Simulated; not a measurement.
## AlAs: how the axes shrink under pressure

AlAs, P6_3mc, a = 4.005 Å, c = 6.591 Å. This isn't the usual stable structure of the compound. The program: r2SCAN, PAW, 500 eV, Γ-centred 9×9×4 mesh on 4 atoms, Gaussian smearing 0.02 eV; no spin polarisation. Cell and atoms are relaxed at each pressure, and no other structure is tried, so the rows at high pressure may lie past a change of phase. y = 100 ln(c/c0) with c0 = 6.5908 Å, so nearly a change in per cent. The pressures are the targets, met within 0.01 GPa.

| P (GPa) | y | 100 ln(a/a0) |
| --- | --- | --- |
| -3.0 | ? | ? |
| 0.0 | 0.00 | 0.00 |
| 3.0 | -1.23 | -1.21 |
| 8.0 | -2.85 | -2.96 |
| 15.0 | -4.71 | -4.94 |
| 30.0 | -7.65 | -8.24 |
| 60.0 | -11.10 | -13.10 |

Fit y = c1 P + c2 P² to the other rows, give the linear compressibility along c, and predict the missing y.

Least squares on the rows shown. y = −0.3443 P + 0.002669 P². The linear compressibility along c is −c1/100 = 3.44 per TPa, against 3.52 along a from the same fit to the last column (its missing entry is 1.47): the crystal is about as stiff along both at low pressure. The runs next to zero pressure give 4.41 and 4.47, so a parabola over the whole range misstates the start. With a term in P³ added, the coefficient of P becomes -0.4001, 16 % more, which shows how far this figure hangs on the form. At P = -3.0 the fit asked for gives 1.06. The run gave 1.41, so the fit is 0.35 too low, within twice the rms miss on the fitted rows (0.21).

The mesh isn't the same in all rows (9×9×4, 9×9×6).

Cost: 7 runs of about 3.2 core-minutes in all, on Intel Xeon 6975P-C (Granite Rapids) (shared hosts).